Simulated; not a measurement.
Take a crystal in which N has been replaced by P on all its sites, with the cell rescaled by a rough guess (in some cases also distorted within its space group) and nothing relaxed:

```cif
data_structure
_symmetry_space_group_name_H-M 'P 1'
_symmetry_Int_Tables_number 1
_cell_length_a 4.0890
_cell_length_b 4.0890
_cell_length_c 6.9785
_cell_angle_alpha 90.000
_cell_angle_beta 90.000
_cell_angle_gamma 120.000
_cell_volume 101.05
loop_
_atom_site_label
_atom_site_type_symbol
_atom_site_fract_x
_atom_site_fract_y
_atom_site_fract_z
_atom_site_occupancy
Ba1 Ba 0.00000 0.00000 0.50000 1
Mg1 Mg 0.66667 0.33333 0.13198 1
Mg2 Mg 0.33333 0.66667 0.86802 1
P1 P 0.66667 0.33333 0.78391 1
P2 P 0.33333 0.66667 0.21609 1
```

Level of theory: DFT PBE, scalar-relativistic, plane waves, PAW.

Plane waves to 420 eV, a k mesh through Γ of 9×9×4 on the computed 5-atom cell and Gaussian smearing (0.02 eV); no spin polarisation.

Task: Will this cell want to expand or contract, and how hard?

Result: The pressure is 18.9 GPa (positive in compression), so the cell would expand.

Task: Is it a metal on this mesh?

Result: No: the gap is 0.65 eV, the least direct gap 1.30 eV.

Task: What is its energy against the elements in their standard states?

Result: -0.707 eV/atom at this unrelaxed geometry, with the elements in the same functional.

Spin-orbit coupling is left out, which matters for the bands of heavy elements. An odd mesh misses points on the zone edge, so a gap read on it can be too wide.

Run times: 4 timed runs behind this took 3.5 to 5.6 s of wall time each, on one thread (processor not recorded). Of these: PBE single point, 5.4 s. The program was a development build.
